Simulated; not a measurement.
**NbB under strains and displacements**

These are results of DFT PBE, scalar-relativistic, plane waves, PAW, not measurements.

Settings: cutoff 420 eV, Γ-centred mesh 14×14×14 on the computed 4-atom cell, Gaussian smearing of 0.10 eV; no spin polarisation.

Reference cell:

```
Nb B
1.0
     1.64900   -4.36200    0.00000
     1.64900    4.36200    0.00000
     0.00000    0.00000    3.16600
Nb B
2 2
Direct
  0.85400 0.14600 0.75000
  0.14600 0.85400 0.25000
  0.55600 0.44400 0.75000
  0.44400 0.55600 0.25000
```

Each variant moves atoms of this cell by the vectors given, if any (Å), and then applies a symmetric strain (tensor components, Cartesian axes). The reference cell isn't relaxed at this level. Energies are per atom at zero smearing, counted from the lowest variant. Pressure is positive in compression.

1. strain (xx yy zz yz xz xy, %) 5.33 -2.17 8.33 0.00 0.00 0.00; moves: Nb1 (0.000, -0.212, 0.000); Nb2 (0.000, 0.212, 0.000); B3 (0.000, 0.005, 0.000); B4 (0.000, -0.005, 0.000)
2. strain (xx yy zz yz xz xy, %) -1.82 6.29 -3.60 0.00 0.00 0.00; moves: Nb1 (0.000, -0.029, -0.034); Nb2 (0.000, 0.029, -0.034); B3 (0.000, -0.064, 0.034); B4 (0.000, 0.064, 0.034)
3. strain (xx yy zz yz xz xy, %) -1.77 6.32 -3.60 0.00 0.00 0.00; moves: Nb1 (0.000, 0.211, 0.000); Nb2 (0.000, -0.211, 0.000); B3 (0.000, -0.023, 0.000); B4 (0.000, 0.023, 0.000)

| result | ΔE (meV/atom) | P (GPa) | largest force (eV/Å) |
| --- | --- | --- | --- |
| A | 282.3 | -8.29 | 4.29 |
| B | 278.1 | 8.57 | 5.21 |
| C | 0.0 | 3.29 | 1.33 |

Which variant gave which result?

A is 1, B is 3, C is 2.

Timing: 3 timed runs behind this (PBE single point; inputs of 4 atoms) needed 46 to 64 s of wall time each, on one thread (processor not recorded). Launch command: `dft run input.yaml --threads 1 --pin off --max-ram 1331MiB --backend cpu --events-out ev --progress --plain --runs-dir out`. The program was a development build.
